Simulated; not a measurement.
# Zone-centre phonons of Zr$_{3}$Cu$_{4}$Si$_{2}$: input and output

Method: DFT LDA, scalar-relativistic, plane waves, PAW.

It can be run as:
```bash
dft run input.yaml --threads 4 --pin off --backend cpu --events-out ev --progress --plain --runs-dir out  # memory cap (--max-ram) not shown
```

Input (bare energies are in eV):
```yaml
crystal:
  lattice:
    - [6.2403186256, 0.0, 0.0]
    - [-3.1201593128, 5.4042744575, 0.0]
    - [0.0, 0.0, 3.9203176646]
  atoms:
    - { symbol: Zr, position: [0.5904830015, 0.0, 0.5] }
    - { symbol: Zr, position: [0.4095169985, 0.4095169985, 0.5] }
    - { symbol: Zr, position: [0.0, 0.5904830015, 0.5] }
    - { symbol: Si, position: [0.3333333333, 0.6666666667, 0.0] }
    - { symbol: Si, position: [0.6666666667, 0.3333333333, 0.0] }
    - { symbol: Cu, position: [0.0, 0.0, 0.5] }
    - { symbol: Cu, position: [0.2449786031, 0.0, 0.0] }
    - { symbol: Cu, position: [0.7550213969, 0.7550213969, 0.0] }
    - { symbol: Cu, position: [0.0, 0.2449786031, 0.0] }
basis:
  ecutwfc: 420
kpoints:
  mp_grid: { grid: [9, 9, 10] }
hamiltonian:
  xc: lda
scf:
  occupations: { method: fermi_dirac, width: 0.15 }
output:
  eigenvalues: true
phonons:
  method: dfpt
  eigenvectors: true
```

The end of the output:
```
--- Phonons (Γ-DFPT): 10 representative perturbations + reference, on 246 of 810 k-points (Σ response iterations 45) ---
  k mesh reduced under 2 symmetry operations, with k and −k counted as one. Each operation leaves every solved displacement unchanged or reverses it
  ASR residual: 7.788e-4 → 0.000e0 eV/Å²; symmetrization residual: 3.490e-4 eV/Å²
  ASR residual per site (eV/Å²): 7.79e-4 7.34e-4 7.34e-4 9.18e-5 9.18e-5 5.04e-4 6.82e-4 6.27e-4 6.27e-4
  Γ frequencies (cm⁻¹): 0.00 0.00 0.00 125.66 144.96 144.96 150.55 150.55 155.64 155.64 159.31 161.47 179.87 179.87 187.22 187.22 202.84 229.01 234.18 234.18 239.16 333.39 333.39 343.52 343.52 350.64 389.80
  non-analytic LO–TO correction: not included (Born effective charges unavailable; polar crystals: no LO–TO splitting at Γ)
```

In a metal, frequencies and elastic constants depend on the k mesh and the smearing, soft modes and shear constants most.

The LDA phonon run behind this took 13 min (wall time) on 4 threads (processor not recorded). The program was a development build.
